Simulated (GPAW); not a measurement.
Runs of GPAW 26.7.0 on TaN. The structure is cubic, space group Fm-3m (No. 225). Conventional cell: a = 4.423 Å, b = 4.423 Å, c = 4.423 Å, α = 90.00°, β = 90.00°, γ = 90.00°. Ta (site symmetry m-3m) is surrounded by 6 N at 2.21 Å. N (site symmetry m-3m) has 6 Ta at 2.21 Å as nearest neighbours. The cell comes from a database or a generator and needn't be the stable form of this composition.

| task | level | potentials or basis | spin | cell | k mesh | optimizer | fmax | max steps | convergence | band path | pressure (GPa) |
| --- | --- | --- | --- | --- | --- | --- | --- | --- | --- | --- | --- |
| relaxation of cell and atoms | RPBE+D3(BJ) | the program's PAW data sets (release 1.2.1) made for this functional, pw | off | relaxed | 10 × 10 × 10 | BFGS | 0.01 eV/Å | 40 | density=1e-05 forces=0.0001 | - | 0.0 |
| band structure | SCAN | GPAW PAW data sets (gpaw-data 1.2.1), pw | SOC, no magnetisation | as given | 8 × 8 × 8 | - | - | - | - | GXWKGLUWLK,UX | -9.8 |
| band structure | r2SCAN | GPAW PAW data sets (gpaw-data 1.2.1), pw | off | as given | 10 × 10 × 10 | - | - | - | - | GXWKGLUWLK,UX | (a) |
| band structure | BLYP | PAW data sets generated in the run's folder for this functional, pw | off | as given | 10 × 10 × 10 | - | - | - | - | GXWKGLUWLK,UX | 7.6 |

Alike in all rows: cutoff (eV) 800; smearing fermi-dirac 0.05 eV.

Question: Fill in the values left out.

Answer: (a) -5.6.

Caveats: the PAW data sets were made with another functional, which shifts forces and pressure a little (some runs); the real-space grid changes only in steps as the cell moves (some runs); pairwise dispersion overbinds metals, which lowers pressure and volume (some runs); spin-orbit coupling was added after a scalar SCF, so levels and gaps hold it while energy, forces, pressure and moments don't (some runs).

Runs at the PBE level aren't shown here.

Wall time of the runs with 2 atoms in the input: BLYP band structure, 49 s; RPBE+D3(BJ) cell relaxation, 62 s; SCAN band structure, 97 s; r2SCAN band structure, 2.7 min. They ran on one thread of Arm Neoverse V1 or Arm Neoverse V2. Each time covers all that its run computed. The hosts were shared with other jobs.
